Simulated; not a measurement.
## From the elastic tensor of AlGaN$_{2}$ at 22 GPa (stress–strain coefficients) to moduli and sound speeds

These are results of an electronic-structure code, DFT PBEsol, scalar-relativistic, plane waves, PAW, not measurements. Plane waves to 420 eV; Γ-centred k mesh 12×12×6; fixed occupations. No spin polarisation.

The structure is trigonal, space group P3m1 (No. 156). Conventional cell: a = 3.053 Å, b = 3.053 Å, c = 4.934 Å, α = 90.00°, β = 90.00°, γ = 120.00°. Al (site symmetry 3m) is surrounded by 4 N at 1.84 to 1.85 Å. Ga (site symmetry 3m) is surrounded by 4 N at 1.88 to 1.90 Å. N (site symmetry 3m) is surrounded by 3 Al at 1.85 Å and 1 Ga at 1.90 Å. N (site symmetry 3m) is surrounded by 1 Al at 1.84 Å and 3 Ga at 1.88 Å.

Other phases may be more stable at this pressure.

Relaxed-ion constants (GPa, on the Cartesian axes of the calculation):
```
445.8 223.3 182.3   3.8   0.0   0.0
223.3 445.8 182.3  -3.8   0.0   0.0
182.2 182.2 465.1   0.0   0.0   0.0
  3.8  -3.8   0.0  95.1   0.0   0.0
  0.0   0.0   0.0   0.0  95.1   3.8
  0.0   0.0   0.0   0.0   3.8 111.2
```

Density 5.201 g/cm³; 4 atoms in 39.82 Å³.

The values that follow are for a polycrystal of randomly turned grains, by Hill's mean where one number stands.

With S = C⁻¹: B_V = (C11+C22+C33+2(C12+C13+C23))/9, G_V = (C11+C22+C33−C12−C13−C23+3(C44+C55+C66))/15, 1/B_R = S11+S22+S33+2(S12+S13+S23), 15/G_R = 4(S11+S22+S33−S12−S13−S23)+3(S44+S55+S66); Hill is their mean. Then v_l = √((B+4G/3)/ρ), v_t = √(G/ρ), v_m = [(2/v_t³+1/v_l³)/3]^(−1/3) and Θ = (ħ/k_B)·v_m·(6π²n/V)^(1/3) for n atoms in the volume V; E = 9BG/(3B+G), ν = (3B−2G)/(2(3B+G)) and A^U = 5G_V/G_R + B_V/B_R − 6.

| Quantity | Value |
| --- | --- |
| Bulk modulus, Voigt / Reuss / Hill | 281.4 / 281.2 / 281.3 GPa |
| Shear modulus, Voigt / Reuss / Hill | 111.5 / 108.8 / 110.2 GPa |
| Young's modulus | 292 GPa |
| Poisson ratio | 0.327 |
| Pugh ratio B/G | 2.55 |
| Universal anisotropy index | 0.13 |
| Longitudinal and transverse sound speeds | 9073 and 4602 m/s |
| Debye temperature from the mean sound speed | 714 K |

Whether AlGaN2 exists in this form wasn't checked.

Cost: 1 run of about 5.1 core-minutes, on Intel Xeon 6975P-C (Granite Rapids) (shared hosts).

The ordered nitride resists compression much more strongly than shear. Volume change must shorten stiff, polar-covalent cation–nitrogen bonds, whereas shear can be taken up largely by bending bond angles in the open tetrahedral network. Pressure generally widens this contrast in such networks, so the Pugh ratio of 2.55 shouldn't be read as evidence of ductility; directional bonding normally makes these nitrides brittle.

The bulk modulus is almost independent of the averaging scheme because the basal plane and the c axis have similar linear compressibilities. The modest anisotropy therefore lies mainly in shear, with C44 below C66. The coupling C14, which hexagonal wurtzite symmetry would forbid, is only 3.8 GPa, which suggests that ordering Al and Ga in layers perturbs the parent elasticity weakly.

The tensor satisfies the elastic stability conditions under load, so the lattice withstands small homogeneous strains at this pressure. That doesn't rule out an instability at finite phonon wavevector.
